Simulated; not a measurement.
Before relaxation, (100) slab as cut from the bulk (SnAu, P6_3/mmc (No. 194), (1 0 0) face):

```xyz
12
Lattice="4.4142 0.0000 0.0000 0.0000 5.6698 0.0000 0.0000 0.0000 25.1942" Properties=species:S:1:pos:R:3 pbc="T T T"
Sn    0.0000    1.4175    7.5000
Au    2.2071    0.0000    8.7743
Au    2.2071    2.8349    8.7743
Sn    0.0000    4.2524   10.0485
Sn    2.2071    1.4175   11.3228
Au    0.0000    0.0000   12.5971
Au    0.0000    2.8349   12.5971
Sn    2.2071    4.2524   13.8714
Sn    0.0000    1.4175   15.1456
Au    2.2071    0.0000   16.4199
Au    2.2071    2.8349   16.4199
Sn    0.0000    4.2524   17.6942
```

Level of theory: DFT PBE, scalar-relativistic, plane waves, PAW. Plane waves to 420 eV, a k mesh through Γ of 8×6×1 on the computed 12-atom cell and Gaussian smearing (0.10 eV); no spin polarisation. A dipole correction removes the field between periodic images along c.

All atoms are free. The cell is fixed. Force threshold 0.02 eV/Å.

Q: Where does it end?

A: The energy falls by 0.155 eV in 4 steps, to:

```yaml
crystal:
  lattice:
    - [4.41421, 0.00000, 0.00000]
    - [0.00000, 5.66981, 0.00000]
    - [0.00000, 0.00000, 25.19418]
  atoms:
    - { symbol: Sn, position: [0.00000, 0.25000, 0.30745] }
    - { symbol: Au, position: [0.50000, 0.99863, 0.35194] }
    - { symbol: Au, position: [0.50000, 0.50137, 0.35194] }
    - { symbol: Sn, position: [0.00000, 0.75000, 0.39627] }
    - { symbol: Sn, position: [0.50000, 0.25000, 0.45276] }
    - { symbol: Au, position: [0.00000, 0.00000, 0.50000] }
    - { symbol: Au, position: [0.00000, 0.50000, 0.50000] }
    - { symbol: Sn, position: [0.50000, 0.75000, 0.54724] }
    - { symbol: Sn, position: [0.00000, 0.25000, 0.60373] }
    - { symbol: Au, position: [0.50000, 0.00137, 0.64806] }
    - { symbol: Au, position: [0.50000, 0.49863, 0.64806] }
    - { symbol: Sn, position: [0.00000, 0.75000, 0.69255] }
```

Spin–orbit coupling is left out, which can shift energies with elements as heavy as these.

Cost: 1 run of about 13 core-minutes, on Arm Neoverse V2 (shared hosts).